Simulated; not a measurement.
**GdS (Fm-3m): couplings from the magnetic force theorem**

The source of the geometry is a structure from the Materials Project; atoms and cell stay fixed.

Functional, mesh and filling: PBE, 12×12×12 k mesh, Fermi–Dirac smearing of 0.05 eV. AE-PAW is all-electron PAW on datasets made for the crystal. Site moments are integrated in spheres about the atoms.

The run was typed so:

```yaml
crystal:
  lattice:
    - [0.0, 2.7955983963, 2.7955983963]
    - [2.7955983963, 0.0, 2.7955983963]
    - [2.7955983963, 2.7955983963, 0.0]
  atoms:
    - { symbol: Gd, position: [0.0, 0.0, 0.0], spin: 6.8 }
    - { symbol: S, position: [0.5, 0.5, 0.5] }
magnetization:
  spin_polarized: true
kpoints:
  mp_grid: { grid: [12, 12, 12] }
  band_path:
    path:
      - [0.0, 0.0, 0.0]
      - [0.5, 0.0, 0.5]
      - [0.625, 0.25, 0.625]
      - [0.375, 0.375, 0.75]
      - [0.0, 0.0, 0.0]
      - [0.5, 0.5, 0.5]
      - [0.5, 0.25, 0.75]
      - [0.5, 0.0, 0.5]
    npoints: 8
scf:
  occupations: { method: fermi_dirac, width: 0.05 }
hamiltonian:
  xc: pbe
  pseudopotentials: { kind: all_electron, datasets: crystal }
output:
  eigenvalues: false
  eigenstates:
    nscf_kmesh: { grid: [12, 12, 12] }
    top_band: c32
    exchange_couplings: { magnetic: [{ species: Gd }] }
```

Command: `dft run input.yaml --threads 2 --pin off --max-ram 5120MiB --backend cpu --events-out ev --progress --plain --runs-dir out`

Site moments (μB): Gd1 6.77, S2 -0.03. Cell moment 6.80 μB.

Couplings come from the force theorem (directions of the magnetic atoms constrained, all else relaxed) on a 12×12×12 mesh, with E = −Σ J e_i·e_j over ordered pairs of unit vectors, so positive J favours parallel moments.

| pair | count | J AE-PAW (meV) | J, frozen-core files (meV) |
| --- | --- | --- | --- |
| Gd1–Gd at 3.95 Å | 12 | -1.68 | -1.73 |
| Gd1–Gd at 5.59 Å | 6 | -1.89 | -1.92 |
| Gd1–Gd at 6.85 Å | 24 | +0.46 | +0.47 |
| Gd1–Gd at 7.91 Å | 12 | +0.18 | +0.18 |
| Gd1–Gd at 8.84 Å | 24 | +0.33 | +0.34 |
| Gd1–Gd at 9.68 Å | 8 | -0.06 | -0.06 |
| Gd1–Gd at 10.46 Å | 48 | -0.08 | -0.08 |
| Gd1–Gd at 11.18 Å | 6 | -0.10 | -0.10 |
| Gd1–Gd at 11.86 Å, set 1 | 24 | -0.17 | -0.18 |
| Gd1–Gd at 11.86 Å, set 2 | 12 | -0.11 | -0.11 |
| Gd1–Gd at 12.50 Å | 24 | -0.05 | -0.05 |
| Gd1–Gd at 13.11 Å | 24 | 0.00 | 0.00 |
| Gd1–Gd at 13.70 Å | 24 | +0.03 | +0.03 |
| Gd1–Gd at 14.25 Å, set 1 | 48 | +0.02 | +0.02 |
| Gd1–Gd at 14.25 Å, set 2 | 24 | +0.04 | +0.04 |
| Gd1–Gd at 15.31 Å | 48 | +0.03 | +0.03 |

Pairs at one distance with different couplings are listed as sets.

The program reports that this state isn't the lowest of its own couplings. The gain of the softest rotation is smaller than what its band sum leaves out of a whole turn, though, so more bands could change its sign.

The couplings come from one mesh, and their convergence in k wasn't tested.

Without U a semilocal functional puts the f levels too near the Fermi level, which can change moments and the order of magnetic states; site and cell moments are spin moments. Spin–orbit coupling is left out although heavy atoms are present. With open f shells a run can end in a state that isn't the lowest. The program couldn't verify every level among the many empty bands that the force theorem sums over. None of this fixes the real material's magnetic order: only patterns that fit the cell were computed, without spin fluctuations and on one mesh and smearing, with a functional that can overstate moments.

Cost: of two timed runs behind this (inputs of 2 atoms), the shorter took 1.7 min of wall time and the longer 2 min, on 2 threads of Intel Xeon 6975P-C (Granite Rapids). The hosts were shared with other jobs. The program was a development build.
